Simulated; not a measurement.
**MnNi3: the effect of functional**

The system is MnNi3.

```
Ni Mn
1.0
     3.51965    0.00000    0.00000
     0.00000    3.51965    0.00000
     0.00000    0.00000    3.51965
Ni Mn
3 1
Cartesian
  1.7598 1.7598 0.0000
  1.7598 0.0000 1.7598
  0.0000 1.7598 1.7598
  0.0000 0.0000 0.0000
```

The cell isn't the ideal one: volume scaled by 0.94.

Alike in all runs:

```yaml
Program: an electronic-structure code
Task: single point
Potentials_or_basis: all-electron LAPW, scalar-relativistic
Cutoff: 287 eV (chosen from the basis error)
Basis_error_allowed: 0.002 eV/atom
k_mesh: 7 × 7 × 7
Occupations: fermi-dirac, width 0.05 eV
Spin: collinear spin, ferromagnetic start
Starting_moments: "[1.0, 1.0, 1.0, 4.0] μB"
```

| functional | pressure (GPa) | moment (μB) |
| --- | --- | --- |
| LDA | ? | ? |
| PBEsol | -2.8 | 4.57 |
| r2SCAN | 4.5 | 5.38 |

What does the run with functional LDA give?

Pressure -11.3 GPa; moment 4.32 μB.

Time and hardware: 3 timed runs behind this (inputs of 4 atoms) took 5.7 to 11 s of wall time each, on 4 threads of Intel Xeon 6975P-C (Granite Rapids). The hosts were shared, and the program was a development build.
